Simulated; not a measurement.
The elements of this relaxed crystal are hidden behind letters.

```
lattice vectors (Å)
   1.6608   -5.7013    0.0000
   1.6608    5.7013    0.0000
   0.0000    0.0000    8.8966
fractional positions
X 0.1285 0.8715 0.9579
X 0.8715 0.1285 0.0421
X 0.1285 0.8715 0.5421
X 0.8715 0.1285 0.4579
X 0.4571 0.5429 0.7500
X 0.5429 0.4571 0.2500
Z 0.7531 0.2469 0.7500
Z 0.2469 0.7531 0.2500
Q 0.5000 0.5000 0.0000
Q 0.5000 0.5000 0.5000
```

Computed with DFT PBE, scalar-relativistic, plane waves, PAW. Settings of the last relaxation (10-atom cell): 420 eV, 12×12×4 k points, Gaussian smearing of 0.10 eV, no spin polarisation.

| Quantity | Value |
| --- | --- |
| Space group | Cmcm (No. 63) |
| Conventional cell | a = 3.322 Å, b = 11.403 Å, c = 8.897 Å |
| Volume per atom | 16.85 Å³ |
| Density | 11.36 g/cm³ |
| Formation energy | −0.93 eV/atom |
| Gap on the 12×12×4 mesh of the 10-atom cell | 0 eV (a metal) |

Energies are uncorrected and count from the elements' standard states at the same level.

Task: X is a d-block element of period 6, Z is a p-block element of period 3 and Q is a p-block element of period 2. Which elements are they?

Result: X = Hf, Z = Al, Q = N, so the formula is Hf3AlN. Density times volume gives a mean mass of 11.36 × 16.85/1.6605 = 115.3 u per atom, and this set has 115.3 u. Hf on a site of symmetry m has 2 N at 2.25 Å, 3 Al at 2.86–2.93 Å, 9 Hf at 3.02–3.32 Å and 1 Hf at 3.70 Å; Al has 8 Hf at 2.86–2.93 Å and 2 Al at 3.32 Å; N has 6 Hf at 2.25–2.28 Å; 1 more site not described. Other sets within the hints have nearly the same mass, so mass alone doesn't settle it; this one was computed.

These runs have no spin–orbit coupling, which can matter for Hf. A structure relaxed within its symmetry needn't be a true minimum.

Wall times with 10 atoms in the input, where recorded: PBE single point, 27 s; PBE cell relaxation, 19 min. They ran on one thread of Arm Neoverse V2. Launch command: `dft run input.yaml --threads 1 --pin off --max-ram 2560MiB --backend cpu --events-out ev --progress --plain --runs-dir out`. This isn't a like-for-like benchmark. The hosts were shared with other jobs. The program was a development build.
